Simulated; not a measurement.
The calculation used DFT, PBE, PAW with the program's default frozen-core files, scalar-relativistic.

Each compound is held at the geometry listed; prototypes and MP cells needn't be known phases (conventional cell, sites, settings):

LaSe: Fm-3m, a = 6.05 Å, b = 6.05 Å, c = 6.05 Å, α = 90.00°, β = 90.00°, γ = 90.00°; La 4a (0.000 0.000 0.000), Se 4b (0.500 0.000 0.000); COD 1537354, reported; 7×7×7 k mesh, smearing 0.02 eV, no spin
LaS: Fm-3m, a = 5.84 Å, b = 5.84 Å, c = 5.84 Å, α = 90.00°, β = 90.00°, γ = 90.00°; La 4a (0.000 0.000 0.000), S 4b (0.500 0.000 0.000); COD 9008660, reported, may be off; 9×9×9 k mesh, smearing 0.01 eV, no spin
LaSb: Fm-3m, a = 6.49 Å, b = 6.49 Å, c = 6.49 Å, α = 90.00°, β = 90.00°, γ = 90.00°; La 4a (0.000 0.000 0.000), Sb 4b (0.500 0.000 0.000); COD 1537613, reported; 10×10×10 k mesh, smearing 0.05 eV, no spin
LaP: Fm-3m, a = 6.03 Å, b = 6.03 Å, c = 6.03 Å, α = 90.00°, β = 90.00°, γ = 90.00°; La 4a (0.000 0.000 0.000), P 4b (0.500 0.000 0.000); COD 1538844, reported; 10×10×10 k mesh, smearing 0.03 eV, no spin

Semilocal functionals give too small gaps and can close them; gaps under 0.4 eV may also close off the mesh.

No spin–orbit coupling, which matters for the heavy atoms here.

(1) Order by the Bader charge on La, lowest value first.
A. LaS (Fm-3m)
B. LaSe (Fm-3m)
C. LaSb (Fm-3m)
D. LaP (Fm-3m)

Answers

(1) B (+1.45 e), C (+1.47 e), A (+1.50 e), D (+1.62 e).

Cost: 4 timed runs behind this (inputs of 2 atoms) needed 8.5 to 24 s of wall time each, on one thread of Arm Neoverse V1 (where recorded). Launch command of the longest: `dft run input.yaml --threads 1 --pin off --max-ram 2048MiB --backend cpu --events-out ev --progress --plain --runs-dir out`. Some hosts were shared with other jobs. The program was a development build.
